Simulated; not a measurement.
ScPt: zone-centre modes at 3 GPa

Level of theory: DFT PBEsol, scalar-relativistic, plane waves, PAW. Plane waves to 420 eV; Γ-centred k mesh 14×14×14; Fermi-Dirac smearing of 0.15 eV. No spin polarisation. Phonons by linear response, acoustic sum rule imposed.

The cell, relaxed at 3 GPa:
```xyz
2
Lattice="3.2396 0.0000 0.0000 0.0000 3.2396 0.0000 0.0000 0.0000 3.2396" Properties=species:S:1:pos:R:3 pbc="T T T"
Sc    1.6198    1.6198    1.6198
Pt    0.0000    0.0000    0.0000
```

In a metal, frequencies and elastic constants depend on the k mesh and the smearing, soft modes and shear constants most. Spin–orbit coupling is left out, which can shift energies with elements as heavy as these.

Optical modes at Γ; i marks an imaginary frequency:
```tsv
frequency (THz)	degeneracy
5.35	3
```

All 3 optical modes at Γ are real: no displacement of atoms at fixed cell lowers the energy to second order. Strains and modes at other wave vectors aren't tested by this run.

Cost: 1 run of about 0.24 core-minutes, on AMD EPYC 9R45 (Zen 5) (shared hosts).